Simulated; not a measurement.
# Si interstitial in SiC

Level of theory: DFT PBE, scalar-relativistic, plane waves, PAW. (420 eV cutoff, 2×2×2 k-mesh, shifted by half a step, Gaussian smearing of 0.01 eV, collinear spin in charge +1, +3 alone)

Host crystal, relaxed:

```cif
data_structure
_symmetry_space_group_name_H-M 'P 1'
_symmetry_Int_Tables_number 1
_cell_length_a 3.0919
_cell_length_b 3.0919
_cell_length_c 5.0743
_cell_angle_alpha 90.000
_cell_angle_beta 90.000
_cell_angle_gamma 120.000
_cell_volume 42.01
loop_
_atom_site_label
_atom_site_type_symbol
_atom_site_fract_x
_atom_site_fract_y
_atom_site_fract_z
_atom_site_occupancy
Si1 Si 0.33333 0.66667 0.49958 1
Si2 Si 0.66667 0.33333 0.99958 1
C1 C 0.33333 0.66667 0.87542 1
C2 C 0.66667 0.33333 0.37542 1
```

Supercell of 36 atoms, rows in host cell vectors: 2 1 -1; -1 -2 -1; -1 1 -1. Atoms relax at the host's cell from a start displaced at random by 0.06 Å near the defect, so other minima may exist. The cell is small, so energies carry finite-size errors of tenths of an eV. The host's Kohn–Sham gap is 2.31 eV. Atoms are taken from and returned to the elements' standard states. Charged cells are corrected for image charges with the computed static dielectric tensor (mean 10.6) and aligned with the host's potential at far atoms (alignment terms reach 1.06 eV; the program doubts the alignment in some charges, where it is up to 1.06 eV). No band-filling term is added, and the Fermi level counts from the host's valence band top.

Defect: Si interstitial at (0.000, 0.000, 0.167) of the host cell.

Task: What is the formation energy of the neutral defect?

Result: 10.11 eV.

Task: Does the neutral defect carry a moment, and how do its surroundings relax?

Result: The neutral run had no spin polarisation, so a moment wasn't tested. The nearest neighbours before are 3 Si at 1.98 Å, 3 C at 2.08 Å, 3 C at 2.32 Å; after relaxation the atoms near the site are 3 C at 1.90 Å, 3 Si at 2.24 Å, 3 Si at 2.35 Å; the largest move is 0.67 Å.

Task: Charges +3, +2, +1, 0 were computed. Which is stable where in the gap?

Result: Among the charges computed the stable one is +3 at the valence band top, changing to +2 at 0.16 eV, changing to +1 at 1.84 eV, changing to 0 at 2.17 eV. In charge +3 the cell has partly filled bands: a level of the defect may be part filled, the carrier may sit in the host's bands, or levels may cross between the k points, so transitions that involve it are doubtful. Without the alignment that the program doubts, the level (+2/+1) would lie at 2.68 eV, outside the gap, so these runs don't decide whether the defect changes charge there. Other sites of the defect weren't tried. Levels between neighbouring charges: (+3/+2) 0.16 eV, (+2/+1) 1.84 eV, (+1/0) 2.17 eV.

Cost: 7 of the runs behind this (inputs of 2 to 37 atoms) needed 1.4 to 80 s of wall time each (median 40 s), on 1 to 4 threads of Arm Neoverse V1 or Intel Xeon Platinum 8259CL (Skylake/Cascade Lake), where recorded. Among them: PBE single point (36 atoms), 4.4 s on 4 threads; PBE relaxation (4 runs, 37 atoms), 40 to 80 s each on 4 threads. Launch command of the longest: `dft run input.yaml --threads 4 --pin off --max-ram 10240MiB --backend cpu --events-out ev --progress --plain --runs-dir out`. Each time covers all that its run computed. Some machines were shared with other jobs. The program was a development build.
